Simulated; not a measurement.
# TaW (Cmmm): settings compared

Aim: see how the results for TaW move with the level of theory and the settings. Levels: PBEsol, PBEsol+D3(BJ), PBEsol+D3(BJ)-ATM, PBEsol+D4. Tasks: relaxation of cell and atoms.

Program: an electronic-structure code. These are calculated values, not measurements. Logs are shortened: lines on timing, memory, paths and dates and some standing lists are left out, and cuts for length are marked.

## (1) The structure

The structure is orthorhombic, space group Cmmm (No. 65). Conventional cell: a = 3.228 Å, b = 4.614 Å, c = 4.521 Å, α = 90.00°, β = 90.00°, γ = 90.00°. W (site symmetry mmm) is surrounded by 4 Ta at 2.78 Å and 4 W at 2.82 Å. Around Ta (site symmetry mmm) lie 4 W at 2.78 Å and 4 Ta at 2.82 Å.

The cell comes from a database or a generator and needn't be the stable form of this composition.

## (2) Relaxation of cell and atoms, PBEsol

input.yaml

```yaml
crystal:
  lattice:
    - [1.61412879, -2.3070255, 0.0]
    - [1.61412879, 2.3070255, 0.0]
    - [0.0, 0.0, 4.52139841]
  atoms:
    - { symbol: W, position: [0.5, 0.5, 0.5] }
    - { symbol: Ta, position: [0.0, 0.0, 0.0] }
hamiltonian:
  xc: pbesol
  pseudopotentials: { kind: paw }
kpoints:
  mp_grid: { grid: [10, 10, 6] }
scf:
  occupations: { method: fermi_dirac, width: 0.05 }
output:
  forces: true
  stress: true
  eigenvalues: true
  write_density: true
  write_potential: true
  elf: true
  volumetric_format: npy
relax:
  f_tol: 0.01
  max_steps: 40
  cell: { stress_tol: 0.05 }
```

Potentials or basis: built-in PAW.

On the command line:

```
$ dft run input.yaml --threads 2 --pin off --max-ram 5632MiB --backend cpu --events-out ev --progress --plain --runs-dir out
```

What it wrote:

```text
Warning: RAYON_NUM_THREADS=2 ignored (pool sized by the plan → 2); use --threads N
Engine: dft, x86_64-unknown-linux-gnu
Pseudopotentials: kind: paw
Pseudopotential: W, paw, valence charge 14, recommended cutoff 420 eV (normal), W.paw
Pseudopotential: Ta, paw, valence charge 13, recommended cutoff 420 eV (normal), Ta.paw
Functional definition: PBEsol
  exchange = pbesol_x
  correlation = pbesol_c
Crystal: 2 atoms, lattice volume = 33.674 Å³
Basis set: ecut = 420 eV, 649 PW (Γ), exchange–correlation on 40×40×64 points (8 copies of the dense FFT grid, shifted against one another)
Bands: 18, of which v1, the nominal top of the filled ones, is band 14 counted from 1 (13 counted from 0)
Symmetry: 8 space group operations
Space group: Cmmm (ITA 65), of the structure as read, at distance tolerance 3.2e-5 Å
k-points: 124 of 600
Non-local potential: W, projectors of the file, l = 0: 3, l = 1: 2, l = 2: 2, l = 3: 1
Non-local potential: Ta, projectors of the file, l = 0: 3, l = 1: 2, l = 2: 2, l = 3: 1
PAW form: soft (Blöchl's): semilocal exchange-correlation on the pseudo side does not see the compensation charge
PAW frozen core: W, regenerated for the run's functional, and the local potential with it (the file was generated under x = pbe(κ = 0.804, μ = 0.2195149727645171), c = pbe(β = 0.06672455060314922))
PAW frozen core: Ta, regenerated for the run's functional, and the local potential with it (the file was generated under x = pbe(κ = 0.804, μ = 0.2195149727645171), c = pbe(β = 0.06672455060314922))
PAW one-centre angular grid: W, 590 points (default); XC on 64 Gauss nodes
PAW one-centre angular grid: Ta, 590 points (default); XC on 64 Gauss nodes
Initial density: superposition of atomic densities (neutral atoms: chi_scale 0, normalization atom), corrected by the library's trained network
Initial wavefunctions: pseudopotential atomic-orbital guess
Functional: x = pbesol(κ = 0.804, μ = 0.12345679012345678), c = pbesol(β = 0.046)
SCF iter   1: F=—  HF=-20063.195710 eV  |F-HF|=—  |Δ(HF+E_count)|=         —  Δρ=3.56e-3  dr2=2.42e-3  ethr=1.77e-3  ⟨swp⟩=5.5  Hψ=9765  notcnv=0
preconditioner: auto → none  [metal: Δε(μ)=0.004 eV  Ē_g=5.619 eV  σ=0.050 eV  W_gap=0.02  n_scr=6 (ndim 8)  ℏωp=21.2 eV  f_vac=0.000  D(μ)=1.76/eV (n_scr^D=22)  sad-step TF]
SCF iter   2: F=—  HF=-20063.196331 eV  |F-HF|=—  |Δ(HF+E_count)|=   6.21e-4  Δρ=2.14e-3  dr2=1.03e-3  ethr=8.98e-6  ⟨swp⟩=1.7  Hψ=3691  notcnv=0
SCF iter   3: F=—  HF=-20063.196144 eV  |F-HF|=—  |Δ(HF+E_count)|=   1.87e-4  Δρ=2.75e-4  dr2=1.79e-5  ethr=3.81e-6  ⟨swp⟩=2.0  Hψ=2826  notcnv=0
SCF iter   4: F=—  HF=-20063.196134 eV  |F-HF|=—  |Δ(HF+E_count)|=   1.01e-5  Δρ=7.14e-5  dr2=5.12e-7  ethr=6.62e-8  ⟨swp⟩=2.0  Hψ=3688  notcnv=0
iter 5 did not close the SCF: its close was put off for the readings that it lacked (scf_convergence_deferred on its scf_iter line)
SCF iter   5: F=-20063.196134 eV  HF=-20063.196134 eV  |F-HF|=3.40e-9  |Δ(HF+E_count)|=   1.47e-8  Δρ=8.82e-6  dr2=8.91e-9  ethr=1.90e-9  ⟨swp⟩=2.1  Hψ=3240  notcnv=0
SCF iter   6: F=-20063.196134 eV  HF=-20063.196134 eV  |F-HF|=2.87e-10  |Δ(HF+E_count)|=   1.09e-9  Δρ=2.05e-6  dr2=6.08e-10  ethr=3.30e-11  ⟨swp⟩=6.2  Hψ=12639  notcnv=0
SCF 1 converged in 6 iterations: F = -20063.196134 eV  dr2 = 6.08e-10
relax step   1: F+E_penalty+E_count = -20063.19613404 eV  Δ(F+E_penalty+E_count) = +0.000e0 eV  max|allowed force component| = 3.155e-30 eV/Å  Δτ_max = 0.0000 Å  P = -4.990 GPa  Ω = 33.674 Å³  (6 SCF iters, dr2 threshold 1.00e-7 eV, accepted)
Crystal: 2 atoms, lattice volume = 31.009 Å³
Basis set: ecut = 420 eV, 625 PW (Γ), exchange–correlation on 40×40×64 points (8 copies of the dense FFT grid, shifted against one another)
Initial density: handed on by an earlier stage of this run
Initial wavefunctions: those handed on with the density
iter 1 solved again at ethr=4.56e-4 eV; its pass at ethr=3.10e-3 eV (dr2=1.23e-1 eV) is discarded
SCF iter   1: F=—  HF=-20063.112597 eV  |F-HF|=—  |Δ(HF+E_count)|=         —  Δρ=1.09e-2  dr2=1.23e-1  ethr=4.56e-4  ⟨swp⟩=1.0  Hψ=13225  notcnv=0
preconditioner: auto → none  [metal: Δε(μ)=0.013 eV  Ē_g=6.119 eV  σ=0.050 eV  W_gap=0.06  n_scr=6 (ndim 8)  ℏωp=22.1 eV  f_vac=0.000  D(μ)=1.61/eV (n_scr^D=18)]
SCF iter   2: F=—  HF=-20063.096913 eV  |F-HF|=—  |Δ(HF+E_count)|=   1.57e-2  Δρ=3.40e-3  dr2=7.18e-3  ethr=4.55e-4  ⟨swp⟩=2.0  Hψ=2673  notcnv=0
SCF iter   3: F=—  HF=-20063.095925 eV  |F-HF|=—  |Δ(HF+E_count)|=   9.88e-4  Δρ=9.13e-4  dr2=3.42e-4  ethr=2.66e-5  ⟨swp⟩=1.8  Hψ=2402  notcnv=0
SCF iter   4: F=—  HF=-20063.095921 eV  |F-HF|=—  |Δ(HF+E_count)|=   3.35e-6  Δρ=2.03e-4  dr2=4.65e-6  ethr=1.27e-6  ⟨swp⟩=1.9  Hψ=2729  notcnv=0
SCF iter   5: F=—  HF=-20063.095921 eV  |F-HF|=—  |Δ(HF+E_count)|=   1.44e-7  Δρ=1.87e-5  dr2=9.91e-8  ethr=1.72e-8  ⟨swp⟩=2.2  Hψ=3263  notcnv=0
[... 56 lines left out ...]
SCF iter   5: F=-20063.207153 eV  HF=-20063.207153 eV  |F-HF|=1.09e-11  |Δ(HF+E_count)|=  1.67e-10  Δρ=2.09e-7  dr2=1.45e-11  ethr=3.39e-12  ⟨swp⟩=2.4  Hψ=3665  notcnv=0
SCF iter   6: F=-20063.207153 eV  HF=-20063.207153 eV  |F-HF|=3.64e-12  |Δ(HF+E_count)|=  3.64e-12  Δρ=4.80e-8  dr2=4.03e-13  ethr=1.00e-12  ⟨swp⟩=4.6  Hψ=9129  notcnv=0
SCF 6 converged in 6 iterations: F = -20063.207153 eV  dr2 = 4.03e-13
relax step   6: F+E_penalty+E_count = -20063.20715314 eV  Δ(F+E_penalty+E_count) = -5.521e-6 eV  max|allowed force component| = 2.445e-29 eV/Å  Δτ_max = 0.0000 Å  P = +0.002 GPa  Ω = 33.016 Å³  energy of the carried Pulay correction = +2.334e-4 eV  (6 SCF iters, accepted)
Initial wavefunctions: pseudopotential atomic-orbital guess (no wavefunctions were taken with the density)
iter 1 solved again at ethr=1.78e-8 eV; its pass at ethr=3.10e-3 eV (dr2=4.81e-6 eV) is discarded
SCF iter   1: F=—  HF=-20063.206925 eV  |F-HF|=—  |Δ(HF+E_count)|=         —  Δρ=4.11e-5  dr2=7.21e-8  ethr=1.78e-8  ⟨swp⟩=4.0  Hψ=16688  notcnv=0
preconditioner: auto → none  [metal: Δε(μ)=0.003 eV  Ē_g=5.747 eV  σ=0.050 eV  W_gap=0.02  n_scr=6 (ndim 8)  ℏωp=21.4 eV  f_vac=0.000  D(μ)=1.71/eV (n_scr^D=18)]
SCF iter   2: F=—  HF=-20063.206923 eV  |F-HF|=—  |Δ(HF+E_count)|=   1.15e-6  Δρ=2.00e-5  dr2=1.56e-8  ethr=2.67e-10  ⟨swp⟩=2.2  Hψ=3612  notcnv=0
SCF iter   3: F=—  HF=-20063.206923 eV  |F-HF|=—  |Δ(HF+E_count)|=   6.09e-9  Δρ=1.13e-6  dr2=1.90e-10  ethr=5.79e-11  ⟨swp⟩=3.0  Hψ=3893  notcnv=0
iter 4 did not close the SCF: its close was put off for the readings that it lacked (scf_convergence_deferred on its scf_iter line)
SCF iter   4: F=-20063.206923 eV  HF=-20063.206923 eV  |F-HF|=1.82e-11  |Δ(HF+E_count)|=  5.09e-11  Δρ=2.33e-7  dr2=8.51e-12  ethr=1.00e-12  ⟨swp⟩=1.2  Hψ=2260  notcnv=0
iter 5 did not close the SCF: its close was put off for the readings that it lacked (scf_convergence_deferred on its scf_iter line)
SCF iter   5: F=-20063.206923 eV  HF=-20063.206923 eV  |F-HF|=7.28e-12  |Δ(HF+E_count)|=  1.09e-11  Δρ=4.85e-8  dr2=1.28e-12  ethr=1.00e-12  ⟨swp⟩=1.0  Hψ=2232  notcnv=0
iter 6 did not close the SCF: its close was put off for the readings that it lacked (scf_convergence_deferred on its scf_iter line)
SCF iter   6: F=-20063.206923 eV  HF=-20063.206923 eV  |F-HF|=0.00e0  |Δ(HF+E_count)|=    0.00e0  Δρ=6.77e-9  dr2=6.88e-15  ethr=1.00e-12  ⟨swp⟩=1.0  Hψ=2232  notcnv=0
iter 7 did not close the SCF: its close was put off for the readings that it lacked (scf_convergence_deferred on its scf_iter line)
SCF iter   7: F=-20063.206923 eV  HF=-20063.206923 eV  |F-HF|=7.28e-12  |Δ(HF+E_count)|=    0.00e0  Δρ=1.61e-9  dr2=2.33e-15  ethr=1.00e-12  ⟨swp⟩=1.0  Hψ=2232  notcnv=0
SCF iter   8: F=-20063.206923 eV  HF=-20063.206923 eV  |F-HF|=3.64e-12  |Δ(HF+E_count)|=  3.64e-12  Δρ=4.24e-10  dr2=9.26e-17  ethr=1.00e-12  ⟨swp⟩=2.7  Hψ=5781  notcnv=0
SCF 7 converged in 8 iterations: F = -20063.206923 eV  dr2 = 9.26e-17
relax step   7: F+E_penalty+E_count = -20063.20692337 eV  Δ(F+E_penalty+E_count) = +2.298e-4 eV  max|allowed force component| = 2.524e-29 eV/Å  Δτ_max = 0.0000 Å  P = -0.001 GPa  Ω = 33.016 Å³  stress off target by 9.56e-3 GPa  SCF on the basis re-selected at this cell (its energy is not comparable with the rows above)  (8 SCF iters)
basis re-selected at this cell: Δ(F+E_penalty+E_count) = +2.298e-4 eV, ΔP = -0.004 GPa vs the last step (what re-selecting the basis moved, of the pressure what is left beyond the Pulay correction that the steps carried, after the strain that the cell walked since its last selection, with what the two solves' SCF thresholds leave and, on support functions, any second-order correction that the steps lacked; it is no measure of the basis error at this ecutwfc). This SCF's stress stands 9.56e-3 GPa from its target on what of the cell is left free (relax.cell.stress_tol is 5.00e-2 GPa) and its largest allowed force component is 2.52e-29 eV/Å (relax.f_tol is 1.00e-2 eV/Å): within both
SCF converged after 8 iterations
Free energy (F): -20063.206923 eV
Harris-Foulkes:  -20063.206923 eV  (|F-HF|=3.64e-12)
Internal energy: -20063.193203 eV  (E = F + TS)
E sigma→0 (E₀):  -20063.200063 eV
Entropy (-TS):   -0.013721 eV (-6.860 meV/atom)
Fermi energy:    20.559064 eV
--- Per-component energies (eV) ---
  E_band       = -177.021622
  E_kinetic    = 817.676785
  E_local      = -1134.740188  (includes V_loc(G=0)·N_el)
  E_nonlocal   = 21.713379
  E_hartree    = 402.162486
  E_xc         = -482.664264
  E_vxc        = -443.066186  (∫ρ·V_xc dr)
  E_paw        = -16709.087633  (= ΣΔE_a)
  E_vpaw       = -242.930462  (= ΣTr[D̂ρ^β])
  E_aug_tail   = 0.000079  (compensation charges beyond the density's cutoff)
  E_ewald      = -2978.689286
  E_core_change = 0.435439  (= ΣΔE_core)
  E_smearing   = -0.013721  (= −TS)
  E_closure    = 0.000000  (closes the sum)
  Σ components = -20063.206923   (vs F -20063.206923, Δ=0.00e0)
--- Forces (eV/Å), atoms counted from 1 ---
  atom   1  W     -0.00000000     0.00000000     0.00000000
  atom   2  Ta     0.00000000     0.00000000     0.00000000
  max |Σ_I F_I| component: 5.05e-29 eV/Å
--- Stress (GPa, compression-positive) ---
        0.009563       0.000000       0.000000
        0.000000      -0.004860       0.000000
        0.000000       0.000000      -0.008119
  P = ⅓ Tr σ = -0.0011 GPa (-0.011 kbar)
--- Band table (eV; the first three rows and the last of 124) ---
  k-point 0: bands = ["-52.6867", "-46.2663", "-17.0746", "-16.6379", "-16.4484", "-12.8031", "-12.3870", "-12.1816", "12.0709", "15.5071", "18.2124", "20.4798", "20.6622", "20.8923", "22.3630", "23.4642", "23.6379", "24.7214"]
  k-point 1: bands = ["-52.6865", "-46.2666", "-17.0528", "-16.6359", "-16.4484", "-12.8405", "-12.3915", "-12.1815", "12.4060", "15.5313", "18.3299", "20.6274", "20.6891", "20.8036", "21.4844", "23.3662", "23.6052", "24.5886"]
  k-point 2: bands = ["-52.6863", "-46.2673", "-17.0083", "-16.6319", "-16.4484", "-12.9159", "-12.4007", "-12.1814", "13.3176", "15.3668", "18.6406", "20.0851", "20.2142", "20.6343", "21.7271", "22.8955", "23.5422", "24.3022"]
  k-point 123: bands = ["-52.5922", "-46.1291", "-17.3842", "-17.0132", "-16.8178", "-13.4430", "-12.9163", "-12.7105", "16.7359", "17.2533", "17.8798", "18.2648", "20.6941", "21.3984", "21.6480", "22.4354", "26.5015", "28.5098"]
--- Relaxed structure (6 steps of the walk, 5 accepted, 1 SCFs on fresh bases) ---
  F+E_penalty+E_count = -20063.20692337 eV   max|allowed force component| = 2.524e-29 eV/Å   (the final SCF, on the basis selected at the relaxed cell)
  cell:  # Å, volume = 33.0161 Å³
    - [1.6071976040731553, -2.2830619960844376, 0.0]
    - [1.6071976040731553, 2.2830619960844376, 0.0]
    - [0.0, 0.0, 4.498919619969606]
  atoms:
    - { symbol: W, position: [0.5000000000000001, 0.5000000000000001, 0.5] }
    - { symbol: Ta, position: [-7.457312097394797e-36, -7.457312097394797e-36, 0.0] }
```

Run time: 35 s. Hardware: 2 threads of AMD EPYC (Zen 3), shared host; peak memory 0.41 GiB.

Results:

* Free energy: -20063.2069 eV
* Relaxed volume: 16.51 Å³/atom
* Relaxed cell: a = 2.792 Å, b = 2.792 Å, c = 4.499 Å, α = 90.00°, β = 90.00°, γ = 109.71°
* Space group after relaxing (to 0.05 Å): Cmmm (No. 65)
* Energy gained by relaxing: 5.4 meV/atom
* Ionic steps: 6
* Pressure after relaxing: 0.0 GPa
* Band gap on the k mesh: none (metal or under the smearing width)

The path:
```csv
step,energy change (eV),largest force (eV/Å),volume (Å³)
1,0.0000,0.0000,33.67
2,-0.0109,0.0000,33.07
3,-0.0110,0.0000,33.01
4,-0.0110,0.0000,33.01
5,-0.0110,0.0000,33.02
6,-0.0108,0.0000,33.02
```

Final structure:
```cif
data_structure
_symmetry_space_group_name_H-M 'P 1'
_symmetry_Int_Tables_number 1
_cell_length_a 2.7920
_cell_length_b 2.7920
_cell_length_c 4.4989
_cell_angle_alpha 90.000
_cell_angle_beta 90.000
_cell_angle_gamma 109.712
_cell_volume 33.02
loop_
_atom_site_label
_atom_site_type_symbol
_atom_site_fract_x
_atom_site_fract_y
_atom_site_fract_z
_atom_site_occupancy
W1 W 0.50000 0.50000 0.50000 1
Ta1 Ta 0.00000 0.00000 0.00000 1
```

Caveat: the plane-wave basis is chosen anew once the cell has moved, so the energies of steps on either side of that aren't comparable; the PAW data sets come from PBE, with cores solved anew for the run's functional, which leaves a small shift of forces and pressure. The run has no spin-orbit coupling, so splittings on Ta, W are missing.

(Part 1 of 2 ends here.)
